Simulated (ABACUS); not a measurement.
# LaSb (Fm-3m) in ABACUS: reference runs, part 2 of 2

ABACUS 3.10.1. Earlier steps stand in the parts before.

**3. Single point, PBEsol (atoms moved at random, drawn with an rms of 0.05 Å)**

Contents of INPUT:

```
INPUT_PARAMETERS
suffix              LaSb
calculation         scf
basis_type          pw
pseudo_dir          ./
symmetry            1
dft_functional      pbesol
ecutwfc             111
pseudo_rcut         7
nspin               1
nbands              17
ks_solver           dav
smearing_method     fd
smearing_sigma      0.00367493
scf_thr             1e-08
scf_nmax            100
mixing_type         broyden
mixing_beta         0.7
cal_force           1
cal_stress          1
kpar                4
```

Contents of STRU:

```
ATOMIC_SPECIES
La 138.9055 La.upf
Sb 121.7600 Sb.upf

LATTICE_CONSTANT
1.8897261246

LATTICE_VECTORS
0.0000000000 3.2450000000 3.2450000000
3.2450000000 0.0000000000 3.2450000000
3.2450000000 3.2450000000 0.0000000000

ATOMIC_POSITIONS
Direct

La
0.0
1
-0.0065360000 -0.0081520000 0.0162880000 1 1 1

Sb
0.0
1
0.4939630000 0.4980670000 0.5022080000 1 1 1
```

Contents of KPT:

```
K_POINTS
0
Gamma
7 7 7 0 0 0
```

Potentials or basis: PseudoDojo NC SR 0.4.1 PBEsol standard, plane waves.

Run with:

```bash
$ OMP_NUM_THREADS=1 mpirun -np 4 abacus > log
```

running log:

```text
ABACUS v3.10.1

               Atomic-orbital Based Ab-initio Computation at UStc

 ------------------------------------------------------------------------------------

 READING GENERAL INFORMATION
                           global_out_dir = OUT.LaSb/
                           global_in_card = INPUT
                               pseudo_dir = ./
                              orbital_dir =
                                    DSIZE = 4
                                    GSIZE = 1

 READING UNITCELL INFORMATION
                                    ntype = 2
                  lattice constant (Bohr) = 1.88973
              lattice constant (Angstrom) = 1

 READING ATOM TYPE 1
                               atom label = La
                      L=0, number of zeta = 1
                      L=1, number of zeta = 1
                      L=2, number of zeta = 1
             number of atom for this type = 1

 READING ATOM TYPE 2
                               atom label = Sb
                      L=0, number of zeta = 1
                      L=1, number of zeta = 1
                      L=2, number of zeta = 1
             number of atom for this type = 1

                        TOTAL ATOM NUMBER = 2
DIRECT COORDINATES
    atom                   x                   y                   z     mag                  vx                  vy                  vz
taud_La1            0.9934640000        0.9918480000        0.0162880000  0.0000        0.0000000000        0.0000000000        0.0000000000
taud_Sb1            0.4939630000        0.4980670000        0.5022080000  0.0000        0.0000000000        0.0000000000        0.0000000000

                          Volume (Bohr^3) = 461.18
                             Volume (A^3) = 68.3398

 Lattice vectors: (Cartesian coordinate: in unit of a_0)
                   +0              +3.245              +3.245
               +3.245                  +0              +3.245
               +3.245              +3.245                  +0
 Reciprocal vectors: (Cartesian coordinate: in unit of 2 pi/a_0)
            -0.154083           +0.154083           +0.154083
            +0.154083           -0.154083           +0.154083
            +0.154083           +0.154083           -0.154083
 The esolver type has been set to : ksdft_pw

                PAO radial cut off (Bohr) = 7

 Read in pseudopotential file is La.upf
                     pseudopotential type = NC
          exchange-correlation functional = PBESOL
                 nonlocal core correction = 1
                        valence electrons = 11
                                     lmax = 3
                           number of zeta = 4
                     number of projectors = 8
                           L of projector = 0
                           L of projector = 0
                           L of projector = 1
                           L of projector = 1
                           L of projector = 2
                           L of projector = 2
                           L of projector = 3
                           L of projector = 3
                PAO radial cut off (Bohr) = 7

 Read in pseudopotential file is Sb.upf
                     pseudopotential type = NC
          exchange-correlation functional = PBESOL
                 nonlocal core correction = 1
                        valence electrons = 15
                                     lmax = 2
                           number of zeta = 3
[... 5 lines left out ...]
                           L of projector = 2
                           L of projector = 2
     initial pseudo atomic orbital number = 19

 SETUP THE ELECTRONS NUMBER
            electron number of element La = 11
      total electron number of element La = 11
            electron number of element Sb = 15
      total electron number of element Sb = 15
            AUTOSET number of electrons:  = 26
                           occupied bands = 13
                                   NBANDS = 17
                                   NLOCAL = 18

%%%%%%%%%%%%%%%%%%%%%%%%%%%%%%%%%%%%%%%%%%%%%%%%%%%%%%%%%%%%%%%%%%%%%%%%%%%%%%%%%%%%%%%%%%%%%%%%%%%%%%%%%%
[... 115 lines left out ...]
[... K-POINTS DIRECT COORDINATES: 172 rows ...]

           k-point number in this process = 43
       minimum distributed K point number = 43
[... stars of the k points ...]

[... K-POINTS CARTESIAN COORDINATES: 43 rows ...]

[... K-POINTS DIRECT COORDINATES: 43 rows ...]

 SETUP PLANE WAVES FOR WAVE FUNCTIONS
     energy cutoff for wavefunc (unit:Ry) = 111
              fft grid for wave functions = [ 60, 60, 60 ]
                    number of plane waves = 10849
                         number of sticks = 649

 PARALLEL PW FOR WAVE FUNCTIONS
     PROC   COLUMNS(POT)             PW
        1            649          10849
 --------------- sum -------------------
        1            649          10849

 SETUP NONLOCAL PSEUDOPOTENTIALS IN PLANE WAVE BASIS
 La non-local projectors:
 projector 1 L=0
 projector 2 L=0
 projector 3 L=1
 projector 4 L=1
 projector 5 L=2
 projector 6 L=2
 projector 7 L=3
 projector 8 L=3
 Sb non-local projectors:
 projector 1 L=0
 projector 2 L=0
 projector 3 L=1
 projector 4 L=1
 projector 5 L=2
 projector 6 L=2
      TOTAL NUMBER OF NONLOCAL PROJECTORS = 50

 Init Non-Local PseudoPotential table :
 Init Non-Local-Pseudopotential done.

                                     npwx = 9185

 Make real space PAO into reciprocal space.
       max mesh points in Pseudopotential = 701
     dq(describe PAO in reciprocal space) = 0.01
                                    max q = 1269

 number of pseudo atomic orbitals for La is 4
WARNING: norm of atomic wavefunction # 2 of atomic type La is 0.999998, renormalized
WARNING: norm of atomic wavefunction # 3 of atomic type La is 0.993414, renormalized
WARNING: norm of atomic wavefunction # 4 of atomic type La is 0.969023, renormalized

 number of pseudo atomic orbitals for Sb is 3
WARNING: norm of atomic wavefunction # 2 of atomic type Sb is 0.999934, renormalized
WARNING: norm of atomic wavefunction # 3 of atomic type Sb is 0.99707, renormalized

 -------------------------------------------
[... 5 lines left out ...]

 Notice: Threshold on eigenvalues was too large.
 hsover_error=0.26 > DRHO=0.0450608
 Origin diag ethr = 0.01
 New diag ethr = 0.000173311

 Density error is 0.0382151052579
                          Error Threshold = 0.000173310939582
----------------------------------------------------------
     Energy           Rydberg                 eV
----------------------------------------------------------
 E_KohnSham     -251.9672910504      -3428.1908679098
 E_Harris       -251.6354996075      -3423.6766137394
 E_Fermi        0.7117671432         9.6840887963
----------------------------------------------------------
[... 63 lines left out ...]
 Density error is 2.55984242597e-10
                          Error Threshold = 6.82318106095e-11
----------------------------------------------------------
     Energy           Rydberg                 eV
----------------------------------------------------------
 E_KohnSham     -251.9753966295      -3428.3011499712
 E_KS(sigma->0) -251.9752974385      -3428.2998004081
 E_Harris       -251.9753727441      -3428.3008249943
 E_band         -15.3744248506       -209.1797814404
 E_one_elec     -87.9978468007       -1197.2721282204
 E_Hartree      56.3796153251        767.0840194689
 E_xc           -61.7038652916       -839.5241565895
 E_Ewald        -158.6531014803      -2158.5861855040
 E_entropy(-TS) -0.0001983820        -0.0026991261
 E_descf        0.0000000000         0.0000000000
 E_exx          0.0000000000         0.0000000000
 E_Fermi        0.7162735157         9.7454011400
----------------------------------------------------------

 charge density convergence is achieved
 final etot is -3428.30115 eV
 EFERMI = 9.74540114 eV

 STATE ENERGY(eV) AND OCCUPATIONS    NSPIN == 1
 1/43 kpoint (Cartesian) = 0.0000 0.0000 0.0000 (9185 pws)
       1       -22.6947     0.00583090
       2       -17.8716     0.00583090
       3       -17.8716     0.00583090
       4       -17.8428     0.00583090
       5       -17.8424     0.00583090
       6       -17.8424     0.00583090
[... 9 lines left out ...]
      16        11.0789    1.52394e-14
[... 82 lines left out ...]
       4       -17.8427      0.0116618
       5       -17.8421      0.0116618
       6       -17.8418      0.0116618
[... 9 lines left out ...]
      16        11.5737    1.53608e-18
      17        11.8334    8.53041e-21

[... levels at 37 further k points ...]

------------------------------------------------------------------------------------------
 TOTAL-FORCE (eV/Angstrom)
------------------------------------------------------------------------------------------
                       La1        -0.0893335628        -0.1543464580         0.0764725539
                       Sb1         0.0893335628         0.1543464580        -0.0764725539
------------------------------------------------------------------------------------------

----------------------------------------------------------------
 TOTAL-STRESS (KBAR)
----------------------------------------------------------------
        -9.6178762209        -0.2816169461         0.1355052722
        -0.2816169461        -8.8598966474         0.2389022172
         0.1355052722         0.2389022172        -9.7213772094
----------------------------------------------------------------
 TOTAL-PRESSURE: -9.399717 KBAR

 --------------------------------------------
 !FINAL_ETOT_IS -3428.3011499711706165 eV
 --------------------------------------------
```

What came out:

```yaml
Free_energy: -3428.3011 eV
Pressure: -0.9 GPa
Largest_force: 0.194 eV/Å
Band_gap_on_the_k_mesh: none (metal or under the smearing width)
```

Forces on the atoms (eV/Å):
```
La  -0.089 -0.154  0.076
Sb   0.089  0.154 -0.076
```

Stress tensor (GPa, compression positive):
```
-0.96 -0.03  0.01
-0.03 -0.89  0.02
 0.01  0.02 -0.97
```

The run has no spin-orbit coupling, so splittings on La, Sb are missing.
